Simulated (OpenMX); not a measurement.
The system is TiSe.

```
Se Ti
1.0
     3.55900    0.00000    0.00000
    -1.77950    3.08218    0.00000
     0.00000    0.00000    6.22000
Se Ti
2 2
Direct
  0.66667 0.33333 0.75000
  0.33333 0.66667 0.25000
  0.00000 0.00000 0.50000
  0.00000 0.00000 0.00000
```

```yaml
Program: OpenMX 3.8.5
Task: single point
Functional: PBE
Potentials_or_basis: OpenMX 2013 PBE set, Se7.0-s3p2d2, Ti7.0-s3p2d2, grid cutoff 400 Ry
k_mesh: 9 × 9 × 5
Occupations: fermi-dirac, width 0.05 eV
Spin: no spin polarisation
```

On this cell: pressure 4.7 GPa; largest force 0.006 eV/Å; band gap on the k mesh none (metal or under the smearing width).

The same run follows on a disturbed copy (atoms moved at random, drawn with an rms of 0.05 Å):

```xyz
4
Lattice="3.5590 0.0000 0.0000 -1.7795 3.0822 0.0000 0.0000 0.0000 6.2200" Properties=species:S:1:pos:R:3 pbc="T T T"
Se    1.7339    1.0438    4.6463
Se    0.0132    2.0339    1.5431
Ti    0.0049   -0.0145    3.1325
Ti   -0.0560    0.0188   -0.0079
```

Task: What changes?

Result: The energy (extrapolated to zero smearing) moves by +7.8 meV/atom; pressure 4.9 GPa; largest force 0.491 eV/Å; band gap on the k mesh none (metal or under the smearing width).

Forces in eV/Å, atoms in the order of the input:
```
Se   0.231 -0.161  0.219
Se  -0.326  0.200  0.119
Ti  -0.256  0.138 -0.396
Ti   0.348 -0.182  0.053
```

Caveats: the basis of atomic orbitals isn't converged, which shifts pressures, moduli and gaps.

Time and hardware: of two timed runs behind this (PBE single point; inputs of 4 atoms), the shorter took 4.3 min of wall time and the longer 5 min, on one thread of AMD EPYC 7R43 (Zen 3). Launch command: `openmx TiSe.dat -nt 1 > TiSe.std`. The hosts were shared, so the times are rough.
